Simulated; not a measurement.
# HfO2: from supercell energies to defect levels (Ta on the Hf site)

The calculation used DFT PBE, scalar-relativistic, plane waves, PAW. Settings: 420 eV cutoff, 2×2×2 k-mesh, shifted by half a step, Gaussian smearing of 0.01 eV, collinear spin in charge 0 alone.

Host crystal, relaxed:

```
CELL_PARAMETERS angstrom
5.29380 0.00000 0.00000
0.00000 5.06923 0.00000
0.00000 0.00000 5.10096
ATOMIC_POSITIONS crystal
Hf 0.03262 0.26629 0.23999
Hf 0.46738 0.26629 0.73999
Hf 0.53262 0.73371 0.23999
Hf 0.96738 0.73371 0.73999
O 0.36539 0.06760 0.38315
O 0.13461 0.06760 0.88315
O 0.72918 0.46281 0.48986
O 0.77082 0.46281 0.98986
O 0.27082 0.53719 0.98986
O 0.22918 0.53719 0.48986
O 0.86539 0.93240 0.38315
O 0.63461 0.93240 0.88315
```

The Ta on the Hf site was set at (0.033, 0.266, 0.240) of the host cell, in a supercell of 48 sites (548 Å³), relaxed at fixed cell in each charge q. The host's Kohn–Sham gap is 4.36 eV and its static dielectric constant 24.2 (mean). For each charge: the supercell's free energy over the neutral one with q electrons exchanged at the valence band top, F(q) − F(0) + qE_v; the image-charge term; and the term that aligns the potential far from the defect with the host's.

Spin-orbit coupling is left out, which matters for the bands and energies of heavy elements.

```
 q F(q) − F(0) + qE_v (eV) image charge (eV) alignment (eV)
+1                   -3.546              0.106          -0.209
 0                    0.000              0.000           0.000
-1                    3.838              0.106           0.123
```

**Question.** Add the terms and find the levels between neighbouring charges, ε(q/q′) = [A(q′) − A(q)]/(q − q′), with and without the two corrections.

**Answer.** A(q): -3.649 eV for +1, 0.000 eV for 0, 4.067 eV for -1.
```csv
level,corrected (eV over E_v),uncorrected (eV)
(+1/0),3.65,3.55
(0/-1),4.07,3.84
```

As a check, a point charge in a simple cubic cell of this volume has q²αe²/(2εL) = 0.103 q² eV (e² = 14.40 eV Å, α = 2.837, L = 8.18 Å); the shape of the real cell and the anisotropy of ε can change it somewhat. The term grows as q², so it pushes donor levels down and acceptor levels up.

**Question.** Which of these charges is lowest with the Fermi level at the valence band top, at mid-gap and at the conduction band bottom?

**Answer.** The line A(q) + qE_F that lies lowest gives the charge: +1 at E_F = 0.00 eV, +1 at E_F = 2.18 eV, -1 at E_F = 4.36 eV. Charges beyond those computed could lie lower near the band edges.

**Question.** The neutral defect forms at 3.43 eV with atoms taken from and returned to the elements. What are the formation energies at those three Fermi levels, and what share of sites would hold the defect at 1200 K with E_F at mid-gap, if the host still stood at that temperature?

**Answer.** E_f = E_f(0) + A(q) + qE_F = -0.21, 1.97, 3.14 eV. In the dilute limit the share is exp(−E_f/k_BT) = exp(−1.968/0.1034) = 5.5×10⁻⁹, leaving out degeneracy and vibrational entropy. A negative value marks a Fermi level that can't be reached at these chemical potentials: the defect would form first and pull it back. Both elements stand at their elemental potentials, a limit that the host or competing compounds often put out of reach. The small cell and the narrow Kohn–Sham gap leave errors of tenths of an eV or more, which change the share by orders of magnitude.

Tantalum brings one valence electron more than hafnium, and the positive charge state, formally d⁰ Ta⁵⁺, is accordingly the lowest over most of the gap. The donor level at 3.65 eV nevertheless lies well below the conduction band, so the neutral centre holds its electron too firmly to be a shallow donor. This suggests a localised state of mainly Ta 5d character, favoured by the stronger pull of the higher nuclear charge and by lattice relaxation, though no orbital or spin density is given to confirm it.

With the (0/−1) level at 4.07 eV, the centre can take up a second electron, making it a possible electron trap as well as a deep donor. The order of the levels leaves a window for the neutral state, as expected when repulsion between the two electrons outweighs the gain from relaxation. That window is less certain than the donor character: the negative state was computed with its electrons paired, and a high-spin d² arrangement, if lower in energy, would bring the acceptor level down and narrow it.

Run times: 7 of the runs behind this took 5.4 s to 7.3 min of wall time each (median 50 s), on 1 to 4 threads of Arm Neoverse V2 or Intel Xeon 6975P-C (Granite Rapids), where recorded. Among them: PBE single point, 50 s on 4 threads; PBE relaxation (3 runs), 2.6 to 7.3 min each on 4 threads. Launch command of the longest: `dft run input.yaml --threads 4 --pin off --max-ram 10240MiB --backend cpu --events-out ev --progress --plain --runs-dir out`. This isn't a like-for-like benchmark. Some machines were shared, so the times are rough. The program was a development build.
